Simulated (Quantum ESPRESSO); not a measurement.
# CdTe (P1) in Quantum ESPRESSO: reference runs

How does CdTe come out in PBE? The cell is run as given.

Program: Quantum ESPRESSO 7.5. These are calculated values, not measurements. Logs are shortened: lines on timing, memory, paths and dates and some standing lists are left out, and cuts for length are marked.

## (1) The structure

The typed cell holds 4 atoms: a = 4.741 Å, b = 4.451 Å, c = 7.759 Å, α = 88.92°, β = 88.74°, γ = 117.43°.

The cell comes from a database or a generator and needn't be the stable form of this composition.

## (2) Single point, PBE

pw.in reads:

```
&CONTROL
  calculation = 'scf'
  prefix = 'pwscf'
  outdir = './tmp'
  pseudo_dir = './pseudo'
  tprnfor = .true.
  tstress = .true.
  disk_io = 'nowf'
/
&SYSTEM
  ibrav = 0
  nat = 4
  ntyp = 2
  ecutwfc = 60
  ecutrho = 480
  nbnd = 26
  occupations = 'smearing'
  smearing = 'fd'
  degauss = 0.00367493
/
&ELECTRONS
  conv_thr = 8d-10
  electron_maxstep = 120
  mixing_beta = 0.5
/
ATOMIC_SPECIES
Cd   112.4140 Cd.pbe-dn-rrkjus_psl.0.3.1.UPF
Te   127.6000 Te_pbe_v1.uspp.F.UPF
CELL_PARAMETERS angstrom
   2.5300866300   -4.0087183900    0.0509383400
   2.2459092800    3.8425173700    0.0435260900
   0.1528072800   -0.0070124500    7.7572139900
ATOMIC_POSITIONS crystal
Cd     0.8502917900    0.1510686200    0.0009026800
Cd     0.1508405200    0.8487580600    0.4990473500
Te     0.1823068200    0.8176564100    0.8740709500
Te     0.8165608700    0.1825169200    0.3759790200
K_POINTS automatic
6 7 4 0 0 0
```

Potentials or basis: SSSP 1.3 efficiency PBE.

Run with:

```console
OMP_NUM_THREADS=1 pw.x -in pw.in > pw.out
```

pw.out:

```text
This program is part of the open-source Quantum ESPRESSO suite
     for quantum simulation of materials; please cite
         "P. Giannozzi et al., J. Phys.:Condens. Matter 21 395502 (2009);
         "P. Giannozzi et al., J. Phys.:Condens. Matter 29 465901 (2017);
         "P. Giannozzi et al., J. Chem. Phys. 152 154105 (2020);
     in publications or presentations arising from this work. More details at

     file Cd.pbe-dn-rrkjus_psl.0.3.1.UPF: wavefunction(s)  4D renormalized

     G-vector sticks info
     --------------------
     sticks:   dense  smooth     PW     G-vecs:    dense   smooth      PW
     Sum        2563    1279    365               174095    61553    9543

     Using Slab Decomposition

     bravais-lattice index     =            0
     lattice parameter (alat)  =       8.9585  a.u.
     unit-cell volume          =     979.8457 (a.u.)^3
     number of atoms/cell      =            4
     number of atomic types    =            2
     number of electrons       =        36.00
     number of Kohn-Sham states=           26
     kinetic-energy cutoff     =      60.0000  Ry
     charge density cutoff     =     480.0000  Ry
     scf convergence threshold =      8.0E-10
     mixing beta               =       0.5000
     number of iterations used =            8  plain     mixing
     Exchange-correlation= SLA  PW   PBE  PBE
                           (   1   4   3   4   0   0   0)

     celldm(1)=   8.958529  celldm(2)=   0.000000  celldm(3)=   0.000000
     celldm(4)=   0.000000  celldm(5)=   0.000000  celldm(6)=   0.000000

     crystal axes: (cart. coord. in units of alat)
               a(1) = (   0.533700  -0.845605   0.010745 )
               a(2) = (   0.473756   0.810547   0.009181 )
               a(3) = (   0.032233  -0.001479   1.636319 )

     reciprocal axes: (cart. coord. in units 2 pi/alat)
               b(1) = (  0.973202 -0.568603 -0.019685 )
               b(2) = (  1.015274  0.640539 -0.019421 )
               b(3) = ( -0.012087  0.000140  0.611366 )

     PseudoPot. # 1 for Cd read from file:
     Cd.pbe-dn-rrkjus_psl.0.3.1.UPF
     Pseudo is Ultrasoft + core correction, Zval = 12.0
     Generated using "atomic" code by A. Dal Corso  v.5.0.99 svn rev. 10869
     Using radial grid of 1239 points,  6 beta functions with:
                l(1) =   0
                l(2) =   0
                l(3) =   1
                l(4) =   1
                l(5) =   2
                l(6) =   2
     Q(r) pseudized with 0 coefficients

     PseudoPot. # 2 for Te read from file:
     Te_pbe_v1.uspp.F.UPF
     Pseudo is Ultrasoft + core correction, Zval =  6.0
     Generated by new atomic code, or converted to UPF format
     Using radial grid of  891 points,  5 beta functions with:
                l(1) =   0
                l(2) =   0
                l(3) =   1
                l(4) =   1
                l(5) =   2
     Q(r) pseudized with  6 coefficients,  rinner =    1.800   1.800   1.800
                                                       1.800   1.800

     atomic species   valence    mass     pseudopotential
     Cd               12.00   112.41400     Cd( 1.00)
     Te                6.00   127.60000     Te( 1.00)

     No symmetry found

   Cartesian axes

     site n.     atom                  positions (alat units)
         1        Cd     tau(   1) = (   0.5253998  -0.5965645   0.0120005  )
         2        Cd     tau(   2) = (   0.4986936   0.5596682   0.8260142  )
         3        Te     tau(   3) = (   0.5128408   0.5072961   1.4397250  )
         4        Te     tau(   4) = (   0.5343864  -0.5431059   0.6256713  )

     number of k points=    86  Fermi-Dirac smearing, width (Ry)=  0.0037
                       cart. coord. in units 2pi/alat
        k(    1) = (   0.0000000   0.0000000   0.0000000), wk =   0.0119048
        k(    2) = (  -0.0030218   0.0000349   0.1528415), wk =   0.0238095
        k(    3) = (   0.0060437  -0.0000698  -0.3056830), wk =   0.0119048
        k(    4) = (   0.1450391   0.0915056  -0.0027744), wk =   0.0238095
        k(    5) = (   0.1420172   0.0915405   0.1500671), wk =   0.0238095
        k(    6) = (   0.1510827   0.0914357  -0.3084574), wk =   0.0238095
[... 78 lines left out ...]
        k(   85) = (  -0.0454399   0.5587482  -0.3041637), wk =   0.0238095
        k(   86) = (  -0.0484617   0.5587831  -0.1513222), wk =   0.0238095

     Dense  grid:   174095 G-vectors     FFT dimensions: (  64,  60, 108)

     Smooth grid:    61553 G-vectors     FFT dimensions: (  45,  45,  75)

     Initial potential from superposition of free atoms

     starting charge      35.9898, renormalised to      36.0000
     Starting wfcs are   26 randomized atomic wfcs

     Self-consistent Calculation

     iteration #  1     ecut=    60.00 Ry     beta= 0.50
     Davidson diagonalization with overlap
     ethr =  1.00E-02,  avg # of iterations =  4.6

     Threshold (ethr) on eigenvalues was too large:
     Diagonalizing with lowered threshold

     Davidson diagonalization with overlap
     ethr =  2.71E-04,  avg # of iterations =  3.7

     total energy              =    -297.59263285 Ry
     estimated scf accuracy    <       0.09899008 Ry

     iteration #  2     ecut=    60.00 Ry     beta= 0.50
     Davidson diagonalization with overlap
     ethr =  2.75E-04,  avg # of iterations =  2.2

     total energy              =    -297.61613580 Ry
     estimated scf accuracy    <       0.01087417 Ry

     iteration #  3     ecut=    60.00 Ry     beta= 0.50
     Davidson diagonalization with overlap
     ethr =  3.02E-05,  avg # of iterations =  5.7

     total energy              =    -297.61791774 Ry
     estimated scf accuracy    <       0.00129963 Ry

     iteration #  4     ecut=    60.00 Ry     beta= 0.50
     Davidson diagonalization with overlap
     ethr =  3.61E-06,  avg # of iterations =  4.6

     total energy              =    -297.61815937 Ry
     estimated scf accuracy    <       0.00019654 Ry

     iteration #  5     ecut=    60.00 Ry     beta= 0.50
     Davidson diagonalization with overlap
     ethr =  5.46E-07,  avg # of iterations =  2.2

     total energy              =    -297.61820624 Ry
     estimated scf accuracy    <       0.00000888 Ry

     iteration #  6     ecut=    60.00 Ry     beta= 0.50
     Davidson diagonalization with overlap
     ethr =  2.47E-08,  avg # of iterations =  4.0

     total energy              =    -297.61821224 Ry
     estimated scf accuracy    <       0.00000155 Ry

     iteration #  7     ecut=    60.00 Ry     beta= 0.50
     Davidson diagonalization with overlap
     ethr =  4.30E-09,  avg # of iterations =  2.2

     total energy              =    -297.61821289 Ry
     estimated scf accuracy    <       0.00000021 Ry

     iteration #  8     ecut=    60.00 Ry     beta= 0.50
     Davidson diagonalization with overlap
     ethr =  5.95E-10,  avg # of iterations =  2.9

     total energy              =    -297.61821307 Ry
     estimated scf accuracy    <       0.00000001 Ry

     iteration #  9     ecut=    60.00 Ry     beta= 0.50
     Davidson diagonalization with overlap
     ethr =  3.43E-11,  avg # of iterations =  4.1

     total energy              =    -297.61821311 Ry
     estimated scf accuracy    <          3.2E-09 Ry

     iteration # 10     ecut=    60.00 Ry     beta= 0.50
     Davidson diagonalization with overlap
     ethr =  8.87E-12,  avg # of iterations =  2.2

     total energy              =    -297.61821311 Ry
     estimated scf accuracy    <          1.1E-09 Ry

     iteration # 11     ecut=    60.00 Ry     beta= 0.50
     Davidson diagonalization with overlap
     ethr =  2.94E-12,  avg # of iterations =  2.0

     End of self-consistent calculation

          k = 0.0000 0.0000 0.0000 (  7701 PWs)   bands (ev):

    -6.5699  -6.2297  -3.7375  -3.7146  -3.7029  -3.6817  -3.6567  -3.5151
    -3.5077  -3.4842  -3.4703  -3.2141   0.2340   3.4571   3.8013   4.1300
     4.2341   4.4431   4.8930   5.9201   8.6221   8.9039   9.3251   9.7349
    10.2839  11.5587

          k =-0.0030 0.0000 0.1528 (  7683 PWs)   bands (ev):

    -6.5199  -6.2782  -3.7311  -3.7055  -3.7014  -3.6743  -3.6469  -3.5107
    -3.5041  -3.4858  -3.4748  -3.3307   0.6518   2.9995   3.6015   3.8939
     4.0515   4.3403   5.8262   6.0206   8.6876   8.7953   9.3880   9.5419
    10.0607  10.7719

          k = 0.0060-0.0001-0.3057 (  7698 PWs)   bands (ev):

    -6.4092  -6.3875  -3.7179  -3.7140  -3.7015  -3.6705  -3.5459  -3.5415
    -3.4994  -3.4906  -3.4802  -3.4777   1.6802   1.6944   3.7489   3.8619
     4.0844   4.1330   6.1674   6.2299   8.9954   9.0596   9.3087   9.4463
     9.6661   9.8173

          k = 0.1450 0.0915-0.0028 (  7670 PWs)   bands (ev):

    -6.5052  -6.1988  -3.7130  -3.6946  -3.6742  -3.6642  -3.6373  -3.5168
    -3.5127  -3.4882  -3.4708  -3.1775   0.3291   2.8688   3.0828   3.4028
     4.0521   4.1102   5.8693   6.6031   8.6558   9.0109   9.2521  10.0531
    10.3357  11.1311

          k = 0.1420 0.0915 0.1501 (  7675 PWs)   bands (ev):

    -6.4633  -6.2379  -3.7098  -3.6899  -3.6752  -3.6586  -3.6180  -3.5158
    -3.5070  -3.4916  -3.4757  -3.2795   0.6835   2.5379   3.0491   3.4649
     3.9002   3.9430   6.3495   6.6748   8.5394   9.0169   9.3117   9.6234
    10.1336  10.7588

          k = 0.1511 0.0914-0.3085 (  7684 PWs)   bands (ev):

    -6.3614  -6.3373  -3.6985  -3.6955  -3.6793  -3.6519  -3.5434  -3.5354
    -3.4976  -3.4915  -3.4574  -3.4428   1.5740   1.6006   3.3648   3.3955
     3.6617   3.7341   6.7501   6.8123   8.6287   8.7771   9.5071   9.5791
     9.8953  10.0445

          k = 0.1481 0.0915-0.1556 (  7675 PWs)   bands (ev):

    -6.4559  -6.2456  -3.7102  -3.6856  -3.6797  -3.6455  -3.6295  -3.5130
    -3.5049  -3.4914  -3.4736  -3.2939   0.7181   2.5969   3.0182   3.4252
     3.8105   3.9724   6.3311   6.7032   8.4835   9.1320   9.2826   9.6921
    10.1296  10.7751
[... 521 lines left out ...]
    -6.2051  -6.1165  -3.6615  -3.6400  -3.6094  -3.5829  -3.5309  -3.5144
    -3.4994  -3.4884  -3.2372  -3.0466   0.3593   0.7813   2.0603   2.4477
     2.7535   3.4038   7.0654   7.7063   8.4705   9.0836   9.5487  10.5805
    11.2297  11.5877

          k =-0.0515 0.5588 0.0015 (  7687 PWs)   bands (ev):

    -6.1954  -6.0938  -3.6471  -3.6348  -3.5840  -3.5716  -3.5540  -3.5305
    -3.4907  -3.4684  -3.2189  -2.9917   0.1918   0.8512   1.8908   2.4454
     3.1287   3.3400   6.6454   6.8246   7.9721   9.2664   9.7955  10.7214
    11.6798  12.7086

          k =-0.0545 0.5589 0.1544 (  7681 PWs)   bands (ev):

    -6.1765  -6.1073  -3.6423  -3.6328  -3.5997  -3.5805  -3.5429  -3.5240
    -3.4906  -3.4720  -3.1921  -3.0366   0.1950   0.6460   2.2099   2.5853
     3.1415   3.2793   6.3541   6.8981   8.2476   8.7585   9.4242  10.7037
    11.9606  12.1422

          k =-0.0454 0.5587-0.3042 (  7686 PWs)   bands (ev):

    -6.1473  -6.1312  -3.6363  -3.6298  -3.6074  -3.5946  -3.5310  -3.5245
    -3.4888  -3.4766  -3.1291  -3.1160   0.3242   0.3438   2.6818   2.7216
     3.0685   3.0948   6.5765   6.6424   8.1046   8.1679  10.1650  10.5618
    11.3395  11.7055

          k =-0.0485 0.5588-0.1513 (  7681 PWs)   bands (ev):

    -6.1801  -6.1037  -3.6389  -3.6353  -3.5994  -3.5799  -3.5463  -3.5233
    -3.4893  -3.4728  -3.1958  -3.0310   0.1918   0.6476   2.1789   2.6149
     3.0595   3.3673   6.3893   6.8578   8.2881   8.7577   9.5195  10.5861
    11.5337  12.3827

     the Fermi energy is     4.6768 ev

!    total energy              =    -297.61821312 Ry
     estimated scf accuracy    <          2.7E-11 Ry
     smearing contrib. (-TS)   =      -0.00000674 Ry
     internal energy E=F+TS    =    -297.61820638 Ry

     The total energy is F=E-TS. E is the sum of the following terms:
     one-electron contribution =    -118.04349273 Ry
     hartree contribution      =      85.17393502 Ry
     xc contribution           =    -114.63036441 Ry
     ewald contribution        =    -150.11828425 Ry

     convergence has been achieved in  11 iterations

     Forces acting on atoms (cartesian axes, Ry/au):

     atom    1 type  1   force =    -0.01353895    0.00728143    0.00679796
     atom    2 type  1   force =     0.00569349   -0.00784152    0.00719731
     atom    3 type  2   force =     0.01619174   -0.00502507   -0.00672998
     atom    4 type  2   force =    -0.00834628    0.00558515   -0.00726529

     Total force =     0.030242     Total SCF correction =     0.000006

     Computing stress (Cartesian axis) and pressure

          total   stress  (Ry/bohr**3)                   (kbar)     P=        2.28
  -0.00001419   0.00011645  -0.00004225           -2.09       17.13       -6.22
   0.00011645   0.00011872   0.00000141           17.13       17.46        0.21
  -0.00004225   0.00000141  -0.00005802           -6.22        0.21       -8.53

=------------------------------------------------------------------------------=
   JOB DONE.
=------------------------------------------------------------------------------=
```

It took 4.9 min on 1 thread of Intel Xeon Platinum 8488C (Sapphire Rapids), shared host; peak memory 0.87 GiB.

What came out:

| Property | Result |
| --- | --- |
| Free energy | -4049.3021 eV |
| Pressure | 0.2 GPa |
| Largest force | 0.469 eV/Å |
| Band gap on the k mesh | 0.45 eV, direct |

Forces in eV/Å, atoms in the order of the input:
```
Cd  -0.348  0.187  0.175
Cd   0.146 -0.202  0.185
Te   0.416 -0.129 -0.173
Te  -0.215  0.144 -0.187
```

Caveat: spin-orbit coupling is left out, which moves the levels of the heavy elements.
